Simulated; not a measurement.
## Ta2Se under changes of volume

One of the cells (18.665 Å³/atom); the others are scaled copies at fixed shape and fractional positions:

```
Ta Se
1.0
     3.37500    0.00000    0.00000
     0.00000    3.37500    0.00000
     0.00000    0.00000    9.83200
Ta Se
4 2
Direct
  0.00000 0.50000 0.92240
  0.50000 0.00000 0.07760
  0.00000 0.50000 0.24470
  0.50000 0.00000 0.75530
  0.00000 0.50000 0.63350
  0.50000 0.00000 0.36650
```

```yaml
Program: an electronic-structure code
Functional: LDA
Potentials_or_basis: built-in PAW
Cutoff: "420 eV (not typed: the program's choice for these potentials)"
k_mesh: 8 × 8 × 3
Occupations: fermi-dirac, width 0.05 eV
Spin: no spin polarisation
```

```tsv
volume (Å³/atom)	energy over the lowest point (meV/atom)	pressure (GPa)	largest force (eV/Å)
17.546	5.69	4.6	0.344
17.919	0.00	0.4	0.240
18.292	3.51	-3.3	0.209
18.665	15.29	-6.7	0.312
19.039	?	?	?
19.412	60.32	-12.4	0.664
19.785	92.12	-14.8	0.820
```

Task: What does the run at 19.039 Å³/atom give?

Result: Energy over the lowest point 34.48 meV/atom; pressure -9.7 GPa; largest force 0.495 eV/Å.

Worked out: A Birch-Murnaghan fit of order 3 (a polynomial in V^(-2/3)) to the other rows has its minimum at 17.96 Å³/atom with B0 = V·E''(V) = 188 GPa and B' = 4.2 at fixed shape and positions, which overstates the stiffness. It gives 34.50 meV/atom at 19.039 Å³/atom, against the run's 34.48, and -dE/dV = -9.7 GPa, against -9.7.

Energies are extrapolated to zero smearing.

Caveats: the PAW data sets come from PBE, with cores solved anew for the run's functional, which leaves a small shift of forces and pressure.

Time and hardware: 7 timed runs behind this (LDA single point; inputs of 6 atoms) took 5.4 to 6.9 s of wall time each (median 6 s), on one thread of Intel Xeon at 2.3 GHz. Launch command: `dft run input.yaml --threads 1 --pin off --max-ram 3584MiB --backend cpu --events-out ev --progress --plain --runs-dir out`. The hosts were shared, so the times are rough. The program was a development build.
